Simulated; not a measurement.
The system is MnAu2.

```xyz
3
Lattice="-1.6815 1.6815 4.2960 1.6815 -1.6815 4.2960 1.6815 1.6815 -4.2960" Properties=species:S:1:pos:R:3 pbc="T T T"
Au    0.0000    0.0000    5.5848
Au    0.0000    0.0000    3.0072
Mn    0.0000    0.0000    0.0000
```

Base run:

| Quantity | Value |
| --- | --- |
| Program | unnamed code |
| Functional | PBEsol |
| Potentials or basis | built-in PAW |
| Cutoff | 420 eV (not typed: the program's choice for these potentials) |
| k mesh | 11 × 11 × 11 |
| Occupations | fermi-dirac, width 0.05 eV |
| Spin | no spin polarisation |

Its results: band gap on the k mesh none (metal or under the smearing width); pressure -10.0 GPa; largest force 1.688 eV/Å.

Q: The run is repeated on the same cell with these changes: spin from no spin polarisation to collinear spin, ferromagnetic start. What comes out?

A: Band gap on the k mesh none (metal or under the smearing width); pressure 1.2 GPa; net moment 4.00 μB per cell; site moments Au +0.08; Mn +3.79 μB; largest force 1.984 eV/Å.

Caveats: the PAW data sets come from PBE, with cores solved anew for the run's functional, which leaves a small shift of forces and pressure; forces of over 1 eV/Å show positions far from the minimum, so gaps and moduli don't describe the material at rest.

Time and hardware: of two timed runs behind this (PBEsol single point; inputs of 3 atoms), the shorter took 4.9 s of wall time and the longer 17 s, on 2 threads of Arm Neoverse V1. Launch command: `dft run input.yaml --threads 2 --pin off --max-ram 5632MiB --backend cpu --events-out ev --progress --plain --runs-dir out`. The hosts were shared, and the program was a development build.
